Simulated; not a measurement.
WO3: 17O NMR of the central transition

Cell: a computed structure from the Materials Project (it need not be an observed phase), atoms as given.

Space group Pbcn (No. 60); a = 7.3661, b = 7.7473, c = 7.5758 Å.

```csv
site,Wyckoff,site symmetry,x,y,z
W,8d,1,0.7519,0.7796,0.0261
O9,8d,1,0.7116,0.7426,0.7595
O10,8d,1,0.4995,0.7199,0.0374
O13,8d,1,0.7176,0.0057,0.0113
```

One atom of each set is listed.

Computed with an electronic-structure code: DFT, PBE, plane waves and PAW, scalar-relativistic, 420 eV cutoff, Γ-centred 3×3×3 k-points, Fermi–Dirac smearing 0.02 eV.

17O has I = 5/2 and Q = -25.58 mb (Pyykkö 2018); at 9.4 T its Larmor frequency is ν₀ = 54.3 MHz. Only the quadrupole interaction is simulated: positions count from each site's isotropic chemical shift, and J coupling is left out, as are shift anisotropy and dipolar coupling, which fast spinning averages.

Task: What does the 17O spectrum (fast magic-angle spinning) show for each site?

Result: 

```csv
site,first shell,C_Q (MHz),η,P_Q (MHz),δ_QIS (ppm),breadth (kHz)
O9,"2 W at 1.80–2.06 Å, angle 163°",-2.12,0.49,2.21,-9.91,1.25
O10,"2 W at 1.89–1.92 Å, angle 158°",-3.21,0.12,3.22,-21.1,2.54
O13,"2 W at 1.77–2.14 Å, angle 164°",-1.56,0.26,1.58,-5.07,0.627
```

δ_QIS = −(ν_Q²/30ν₀²)[I(I+1) − 3/4](1 + η²/3) × 10⁶ ppm with ν_Q = 3|C_Q|/[2I(2I−1)]; it falls as 1/B₀² in ppm, and the breadth as 1/B₀ in kHz.

Without spin–orbit coupling the gradients at and beside W can be off by some per cent, at some sites by more.

Cost: a run of the calculation behind this (32 atoms in its input) took 83 s on one thread of Arm Neoverse V1. The command was `dft run input.yaml --threads 1 --pin off --max-ram 2560MiB --backend cpu --events-out ev --progress --plain --runs-dir out`. The host was shared, so the time is rough. The program was a development build.
